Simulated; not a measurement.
NaTiS2, DFT, LDA, all-electron LAPW, scalar-relativistic, run on 1 thread of Arm Neoverse V1 on a shared host.

The geometry is COD entry 1538532, unchecked; take it as a test cell. The listed cell was then made from it by scaling, straining or moving an atom.

Command: `dft run input.yaml --threads 1 --pin off --max-ram 4096MiB --backend cpu --events-out ev --progress --plain --runs-dir out`

```yaml
crystal:
  lattice:
    - [1.6990916548, 0.9809710242, 6.7199607058]
    - [-1.6990916548, 0.9809710242, 6.7199607058]
    - [0.0, -1.9619420485, 6.7199607058]
  atoms:
    - { symbol: Na, position: [0.5, 0.5, 0.5] }
    - { symbol: Ti, position: [0.0, 0.0, 0.0] }
    - { symbol: S, position: [0.274, 0.274, 0.274] }
    - { symbol: S, position: [0.726, 0.726, 0.726] }
kpoints:
  mp_grid: { grid: [11, 11, 11] }
  band_path:
    path:
      - [0.0, 0.0, 0.0]
      - [0.5, 0.5, 0.5]
      - [0.8191268158, 0.1808731842, 0.5]
      - [0.5, -0.1808731842, 0.1808731842]
      - [0.5, 0.0, 0.0]
      - [0.0, 0.0, 0.0]
      - [0.3404365921, -0.3404365921, 0.0]
      - [0.6595634079, 0.0, 0.3404365921]
      - [0.5, 0.0, 0.5]
    npoints: 5
scf:
  occupations: { method: fermi_dirac, width: 0.08 }
hamiltonian:
  xc: lda
  pseudopotentials: { kind: all_electron, lapw: { basis_error: 0.001 } }
output:
  forces: true
  stress: true
  eigenvalues: true
```

(1) How large is the problem that the program sets up?

(2) About how long does it take, and how much memory does it use?

## Answers

(1) 146 irreducible k-points, 733 plane waves at Γ, 30 bands.

(2) 100 s of wall time for 11 SCF iterations, with a peak of 0.94 GiB. Times on shared machines scatter by tens of per cent.
